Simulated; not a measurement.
**An input for Nb$_{5}$GaSn$_{2}$**

The cell (16 atoms) is Nb$_{5}$GaSn$_{2}$ as an experimental structure (space group I4/mcm). Source: COD entry 2020043; the sample's temperature and pressure aren't taken into account, and it need not be the stable phase.

Computed with an electronic-structure code, DFT, PBE, PAW, plane waves, scalar-relativistic.

```yaml
crystal:
  lattice:
    - [-5.293, 5.293, 2.5885]
    - [5.293, -5.293, 2.5885]
    - [5.293, 5.293, -2.5885]
  atoms:
    - { symbol: Sn, position: [0.168, 0.668, 0.836] }
    - { symbol: Sn, position: [0.668, 0.832, 0.5] }
    - { symbol: Sn, position: [0.832, 0.332, 0.164] }
    - { symbol: Sn, position: [0.332, 0.168, 0.5] }
    - { symbol: Ga, position: [0.75, 0.75, 0.0] }
    - { symbol: Ga, position: [0.25, 0.25, 0.0] }
    - { symbol: Nb, position: [0.25, 0.75, 0.5] }
    - { symbol: Nb, position: [0.75, 0.25, 0.5] }
    - { symbol: Nb, position: [0.7204, 0.5724, 0.2928] }
    - { symbol: Nb, position: [0.5724, 0.2796, 0.852] }
    - { symbol: Nb, position: [0.2796, 0.4276, 0.7072] }
    - { symbol: Nb, position: [0.4276, 0.7204, 0.148] }
    - { symbol: Nb, position: [0.7796, 0.0724, 0.852] }
    - { symbol: Nb, position: [0.9276, 0.7796, 0.7072] }
    - { symbol: Nb, position: [0.2204, 0.9276, 0.148] }
    - { symbol: Nb, position: [0.0724, 0.2204, 0.2928] }
hamiltonian:
  xc: pbe
  pseudopotentials: { kind: paw }
basis:
  ecutwfc: 420
kpoints:
  mp_grid: { grid: [4, 4, 2] }
scf:
  occupations: { method: fermi_dirac, width: 0.1 }
  lower_state_search: "off"
  mixing: { beta: -0.3 }
output:
  forces: true
  stress: true
```

Command:
```sh
dft run input.yaml --threads 2 --pin off --max-ram 5120MiB --backend cpu --events-out ev --progress --plain --runs-dir out
```

Machine: 2 threads of Arm Neoverse V2 (shared host).

Does the program run this input?

No, it refuses it: invalid value for `scf.mixing.beta`: must be finite and in (0, 1]; got -0.3

What has to change?

The fault: negative β. The mixing step has to be positive. Without it the same cell converges in 7 iterations, with no gap on the k-mesh.
